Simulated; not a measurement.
## Si₂W: Re on a W site

Level of theory: DFT PBE, scalar-relativistic, plane waves, PAW. (420 eV cutoff, 5×5×5 k-mesh, Gaussian smearing of 0.10 eV, no spin polarisation)

Host crystal, relaxed:

```xyz
3
Lattice="-1.6145 1.6145 3.9334 1.6145 -1.6145 3.9334 1.6145 1.6145 -3.9334" Properties=species:S:1:pos:R:3 pbc="T T T"
Si    0.0000    0.0000    2.6320
Si    0.0000    0.0000    5.2348
W     0.0000    0.0000    0.0000
```

Supercell of 15 atoms, rows in host cell vectors: -1 -2 -2; -1 1 -1; 2 0 1. Atoms relax at the host's cell, keeping the symmetry that the supercell leaves at the site. The cell is small, so energies carry finite-size errors of tenths of an eV. The host is a metal. Atoms are taken from and returned to the elements' standard states.

Spin-orbit coupling is left out, which matters for the bands and energies of heavy elements.

Defect: Re on a W site at (0.000, 0.000, 0.000) of the host cell.

(1) What is the formation energy of the neutral defect?

(2) Does the neutral defect carry a moment, and how do its surroundings relax?

## Answers

(1) 0.21 eV.

(2) The neutral run had no spin polarisation, so a moment wasn't tested. The nearest neighbours before are 10 Si at 2.63 Å; after relaxation the atoms near the site are 10 Si at 2.63 Å; the largest move is 0.01 Å.

Cost: 2 runs of about 1 core-minutes in all, on Oxide Virtual Turin-like Processor (Zen 5) (shared hosts).